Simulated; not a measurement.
Write the native input for the program that does the following.

| Quantity | Value |
| --- | --- |
| Task | projected density of states |
| Functional | r2SCAN0 |
| Potentials or basis | built-in PAW |
| Cutoff | 500 eV (not typed: the program's choice for these potentials) |
| k mesh | 5 × 5 × 5 |
| Occupations | fermi-dirac, width 0.05 eV |
| Spin | no spin polarisation |

The system is TiOs.

```
Os Ti
1.0
     3.08000    0.00000    0.00000
     0.00000    3.08000    0.00000
     0.00000    0.00000    3.08000
Os Ti
1 1
Direct
  0.00000 0.00000 0.00000
  0.50000 0.50000 0.50000
```

One way to write it, as run:

input.yaml

```yaml
crystal:
  lattice:
    - [3.08, 0.0, 0.0]
    - [0.0, 3.08, 0.0]
    - [0.0, 0.0, 3.08]
  atoms:
    - { symbol: Os, position: [0.0, 0.0, 0.0] }
    - { symbol: Ti, position: [0.5, 0.5, 0.5] }
hamiltonian:
  xc: r2scan0
  pseudopotentials: { kind: paw }
kpoints:
  mp_grid: { grid: [5, 5, 5] }
scf:
  occupations: { method: fermi_dirac, width: 0.05 }
  n_extra_bands: 6
output:
  forces: true
  stress: true
  eigenvalues: true
  dos: { projected: true, de: 0.05 }
```

Potentials or basis: built-in PAW.

Launch:

```console
$ dft run input.yaml --threads 2 --pin off --max-ram 5632MiB --backend cpu --events-out ev --progress --plain --runs-dir out
```

Results of the run:

```yaml
Pressure: -3.1 GPa
Band_gap_on_the_k_mesh: 1.32 eV, direct
```

Caveat: odd divisions of the mesh miss points on the zone boundary, where band edges often lie, so the gap on the mesh can be too wide; spin-orbit coupling is left out, which moves the levels of the heavy elements; the PAW data sets come from PBE, with cores solved anew for the run's functional, which leaves a small shift of forces and pressure; the density of states is complete only up to the lowest level of the last band computed; the thresholds are loose for stress.

Run time: 16 s on 2 threads of Arm Neoverse V2 (shared host), peak memory 0.98 GiB.
